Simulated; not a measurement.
Crystal: YbSb2.

```
CELL_PARAMETERS angstrom
2.29825 -8.43838 0.00000
2.29825 8.43838 0.00000
0.00000 0.00000 4.34302
ATOMIC_POSITIONS crystal
Yb 0.10222 0.89778 0.75000
Yb 0.89778 0.10222 0.25000
Sb 0.74329 0.25671 0.75000
Sb 0.25671 0.74329 0.25000
Sb 0.43828 0.56172 0.75000
Sb 0.56172 0.43828 0.25000
```

The cell is a database's computed one.

```yaml
Program: an electronic-structure code
Task: single point
Functional: PBEsol
Potentials_or_basis: built-in PAW
Cutoff: "420 eV (not typed: the program's choice for these potentials)"
k_mesh: 6 × 6 × 6
Occupations: fermi-dirac, width 0.05 eV
Spin: collinear spin, ferromagnetic start
Starting_moments: "[1.0, 1.0, 0.0, 0.0, 0.0, 0.0] μB"
```

On this cell: pressure -4.0 GPa; largest force 0.167 eV/Å; net moment 0.00 μB per cell; band gap on the k mesh none (metal or under the smearing width).

The same run follows on a disturbed copy (atoms moved at random, drawn with an rms of 0.05 Å):

```
CELL_PARAMETERS angstrom
2.29825 -8.43838 0.00000
2.29825 8.43838 0.00000
0.00000 0.00000 4.34302
ATOMIC_POSITIONS crystal
Yb 0.10895 0.90609 0.74849
Yb 0.89631 0.09628 0.26240
Sb 0.74542 0.25783 0.76155
Sb 0.25681 0.74574 0.24681
Sb 0.43762 0.56227 0.75263
Sb 0.55791 0.43566 0.25373
```

**Question.** What does the disturbed cell give?

**Answer.** The energy (extrapolated to zero smearing) moves by +2.9 meV/atom; pressure -4.0 GPa; largest force 0.297 eV/Å; net moment 0.00 μB per cell; band gap on the k mesh none (metal or under the smearing width).

Forces on the atoms (eV/Å):
```
Yb  -0.166 -0.192  0.057
Yb   0.062  0.270 -0.109
Sb   0.010 -0.141 -0.104
Sb  -0.009  0.086  0.107
Sb  -0.047  0.162  0.090
Sb   0.150 -0.184 -0.042
```

Stress tensor (GPa, compression positive):
```
-4.61  0.05 -0.03
 0.05 -3.78 -0.07
-0.03 -0.07 -3.59
```

Caveats: spin-orbit coupling is left out, which moves the levels of the heavy elements; without U or exact exchange the f levels are misplaced, which can shift volumes; the PAW data sets come from PBE, with cores solved anew for the run's functional, which leaves a small shift of forces and pressure; the starting moments weren't kept.

Timing: of two timed runs behind this (PBEsol single point; inputs of 6 atoms), the shorter took 67 s of wall time and the longer 5 min, on one thread of Intel Xeon at 2.3 GHz. Launch command: `dft run input.yaml --threads 1 --pin off --max-ram 3584MiB --backend cpu --events-out ev --progress --plain --runs-dir out`. The hosts were shared with other jobs. The program was a development build.
